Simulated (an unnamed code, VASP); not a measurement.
## One calculation of PbS, two programs

The input INCAR:

```
SYSTEM = PbS
PREC = Accurate
ENCUT = 520
EDIFF = 1E-6
ISMEAR = 0
SIGMA = 0.02
LREAL = .False.
LASPH = .True.
NELM = 100
ALGO = Normal
ISIF = 2
LWAVE = .False.
LCHARG = .False.
GGA = PE
NBANDS = 28
```

File KPOINTS:

```
regular mesh
0
Gamma
  8 8 8
  0 0 0
```

The input POSCAR:

```
PbS
1.0
    2.0047856260     -5.7310101541      0.0000000000
    2.0047856260      5.7310101541      0.0000000000
    0.0000000000      0.0000000000      4.0028470323
Pb S
2 2
Direct
    0.8616998500      0.1383001500      0.2500000000
    0.1383001500      0.8616998500      0.7500000000
    0.6490967200      0.3509032800      0.2500000000
    0.3509032800      0.6490967200      0.7500000000
```

Input for the unnamed code:

```yaml
crystal:
  lattice:
    - [2.004785626, -5.7310101541, 0.0]
    - [2.004785626, 5.7310101541, 0.0]
    - [0.0, 0.0, 4.0028470323]
  atoms:
    - { symbol: Pb, position: [0.86169985, 0.13830015, 0.25] }
    - { symbol: Pb, position: [0.13830015, 0.86169985, 0.75] }
    - { symbol: S, position: [0.64909672, 0.35090328, 0.25] }
    - { symbol: S, position: [0.35090328, 0.64909672, 0.75] }
basis:
  ecutwfc: 420
kpoints:
  mp_grid: { grid: [8, 8, 8] }
hamiltonian:
  xc: pbe
scf:
  occupations: { method: gaussian, width: 0.02 }
output:
  forces: true
  stress: true
  eigenvalues: true
```

Alike in both runs: task single point; functional PBE; k mesh 8 × 8 × 8; occupations gaussian, width 0.02 eV; no spin polarisation.

```csv
,VASP,unnamed code
version,VASP 6.6.1,unnamed code
potentials or method,"VASP PAW PBE potentials, release 64 (Pb_d, S)","scalar-relativistic, plane waves, PAW"
plane-wave cutoff (eV),520,420
valence electrons in the cell,40,40
```

|  | VASP | unnamed code | unnamed code less VASP |
| --- | --- | --- | --- |
| gap on the k mesh at the Fermi level (eV) | 1.07 | 1.07 | +0.001 |
| least direct gap on the mesh (eV) | 1.27 | 1.27 | -0.002 |
| pressure (GPa) | 16.3 | 16.5 | +0.12 |
| largest component of the traceless stress (GPa) | 4.86 | 4.94 | +0.083 |
| rms of the force components (eV/Å) | 1.319 | 1.328 | +0.0085 |

Atom by atom the forces differ by 0.009 eV/Å (rms over components). The functional is the same, so the differences come from potentials, cutoffs and numerics.

Caveats: so large a pressure means that the cell lies far from this level's equilibrium, or that cutoff or potentials fall short (VASP); spin-orbit coupling is left out, which as a rule narrows the gap of such compounds by several tenths of an eV; forces of over 1 eV/Å show positions far from the minimum, so gaps and moduli don't describe the material at rest. A k mesh can miss the band edges.
